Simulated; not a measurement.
**¹⁷O NMR of the central transition in K3NaSe2O8**

Cell: a COD entry whose atoms were relaxed with PBE, the cell held.

Space group C2/c (No. 15); a = 10.1620, b = 5.8670, c = 15.0210 Å.

```
site  Wyckoff  site symmetry       x       y       z
  K1       8f              1  0.6722  0.9740  0.9114
  K5       4e              2  0.5000  0.4444  0.7500
  Na       4a             -1  0.0000  0.0000  0.5000
  Se       8f              1  0.6624  0.9815  0.6361
 O13       8f              1  0.6711  0.0508  0.7422
 O17       8f              1  0.5840  0.1898  0.5812
 O21       8f              1  0.5815  0.7381  0.6189
 O25       8f              1  0.8129  0.9589  0.5921
```

One atom of each set is listed; the run and its k-mesh use a cell of 28 atoms with edges of 5.87, 5.87, 15.02 Å.

All values are calculated (DFT, PBE, plane waves and PAW, scalar-relativistic, 420 eV cutoff, Γ-centred 4×4×2 k-points, Fermi–Dirac smearing 0.02 eV), not measured.

¹⁷O has I = 5/2 and Q = -25.58 mb (Pyykkö 2018); at 7.05 T its Larmor frequency is ν₀ = 40.7 MHz. Only the quadrupole interaction is simulated: positions count from each site's isotropic chemical shift, and shift anisotropy, dipolar and J coupling are left out.

Question: What does the ¹⁷O spectrum (static powder) show for each site?

Answer: 

```tsv
site	first shell	C_Q (MHz)	η	P_Q (MHz)	δ_QIS (ppm)	breadth (kHz)
O13	1 Se at 1.65 Å; also 2 K at 2.58–2.89 Å	-10.8	0.01	10.8	-423	90.7
O17	1 Se at 1.67 Å; also 1 Na at 2.35 Å, 4 K at 2.87–3.06 Å	-10.2	0.03	10.2	-379	82.5
O21	1 Se at 1.67 Å; also 1 Na at 2.41 Å, 3 K at 2.75–2.98 Å	-10.5	0.02	10.5	-402	86.4
O25	1 Se at 1.67 Å; also 1 Na at 2.36 Å, 4 K at 2.85–3.09 Å	-10.3	0.01	10.3	-386	82.6
```

δ_QIS = −(ν_Q²/30ν₀²)[I(I+1) − 3/4](1 + η²/3) × 10⁶ ppm with ν_Q = 3|C_Q|/[2I(2I−1)]; it falls as 1/B₀² in ppm, and the breadth as 1/B₀ in kHz.

At O13, O17, O21 and O25 V_zz points along its bond to Se (within 2°) in each case.

Run time: the run behind this (28 atoms in its input) needed 52 s (wall time) on 4 threads of Intel Xeon 6975P-C (Granite Rapids), with a peak memory of 2 GiB. Command: `dft run input.yaml --threads 4 --pin off --max-ram 8192MiB --backend cpu --events-out ev --progress --plain --runs-dir out`. The host was shared, so the time is rough. The program was a development build.
